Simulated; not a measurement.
**ThS: strain and displacement**

```yaml
crystal:
  lattice:
    - [0.00000, 2.86133, 2.86133]
    - [2.86133, 0.00000, 2.86133]
    - [2.86133, 2.86133, 0.00000]
  atoms:
    - { symbol: Th, position: [0.50000, 0.50000, 0.50000] }
    - { symbol: S, position: [0.00000, 0.00000, 0.00000] }
```

Atom numbers follow the list: Th1, S2.

The cell is the one relaxed in the Materials Project (mp-503), not relaxed further here; entries there can be hypothetical.

Spin–orbit coupling is left out, though it moves levels of the heavy atoms by tenths of an eV or more.

Method: DFT, LDA, PAW with the program's default frozen-core files, scalar-relativistic.

The runs use a Γ-centred 10×10×10 k mesh, Fermi–Dirac smearing of 0.05 eV, cutoff 420 eV, no spin polarisation; the PAW files were made with PBE, and the program remakes their frozen cores for this functional.

The unchanged cell is at -6.17 GPa, so energy changes include a term −P ΔV where the volume moves.

In a metal, stresses and small energies carry noise from the k mesh.

x, y and z are the Cartesian axes of the cell as listed; fractional coordinates follow a strain, and an engineering shear is twice the off-diagonal strain component.

Problem. One change gave: energy change 0.0 meV/atom; stress change (xx, yy, zz, yz, xz, xy) 0.00, 0.00, 0.00, 0.00, 0.00, -0.07 GPa, compression positive. Which change was it?
A. atom 2 (S) moved by (0.0173, 0.0173, 0.0173) Å
B. xy engineering shear strain of +1 %
C. x and y strained by -1 %, z held

Solution. B. For x and y strained by -1 %, z held: energy change -13.4 meV/atom; stress change (xx, yy, zz, yz, xz, xy) 3.25, 3.25, 0.43, 0.00, 0.00, 0.00 GPa, compression positive. For atom 2 (S) moved by (0.0173, 0.0173, 0.0173) Å: energy change +1.7 meV/atom; stress change (xx, yy, zz, yz, xz, xy) 0.04, 0.04, 0.04, -0.01, -0.01, -0.01 GPa, compression positive; change of the force on S2 (-0.132, -0.132, -0.132) eV/Å.

Problem. What force constant does this one finite step give for S2 along its displacement (all its periodic images move with it)?

Solution. k = −ΔF·u/|u|² = 7.61 eV/Å², so the force pulls the atom back.

Cost: 4 timed runs behind this (inputs of 2 atoms) took 6.3 to 11 s of wall time each, on one thread (processor not recorded). The program was a development build.
